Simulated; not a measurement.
Crystal: GdNi.

```
Gd Ni
1.0
     1.88900   -5.18250    0.00000
     1.88900    5.18250    0.00000
     0.00000    0.00000    4.22100
Gd Ni
2 2
Cartesian
  1.8890 3.7314 3.1658
  1.8890 -3.7314 1.0553
  1.8890 0.7463 3.1658
  1.8890 -0.7463 1.0553
```

Alike in all runs: program unnamed; functional PBE; potentials or basis built-in PAW; cutoff 420 eV (not typed: the program's choice for these potentials); k mesh 8 × 8 × 6; occupations fermi-dirac, width 0.05 eV.

The same cell was started in several ways:

```csv
start,free energy over the lowest (meV/atom),net moment (μB),site or absolute moments (μB),gap
"collinear spin, ferrimagnetic start of up to 7 μB",2.0,0.00,"Gd +6.96, -6.96; Ni -0.01, +0.01",none (metal or under the smearing width)
"collinear spin, random start of up to 7.25 μB",2.0,0.00,"Gd -6.96, +6.96; Ni +0.01, -0.01",none (metal or under the smearing width)
"collinear spin, ferromagnetic start of up to 7 μB",0.0,14.44,Gd +7.00; Ni -0.03,none (metal or under the smearing width)
no spin polarisation,3749.5,-,-,none (metal or under the smearing width)
"collinear spin, antiferromagnetic start of up to 7 μB",2.0,0.00,"Gd +6.96, -6.96; Ni -0.01, +0.01",none (metal or under the smearing width)
```

Allowing spin polarisation gains 3750 meV/atom. A still lower state may exist.

Caveats: without U or exact exchange the f levels are misplaced, which can close gaps and shift moments and volumes; spin-orbit coupling is left out, which moves the levels of the heavy elements (some runs).

Time and hardware: 5 timed runs behind this (PBE single point; inputs of 4 atoms) took 38 to 91 s of wall time each (median 72 s), on 2 threads of Arm Neoverse V2. Launch command: `dft run input.yaml --threads 2 --pin off --max-ram 5632MiB --backend cpu --events-out ev --progress --plain --runs-dir out`. The hosts were shared, and the program was a development build.
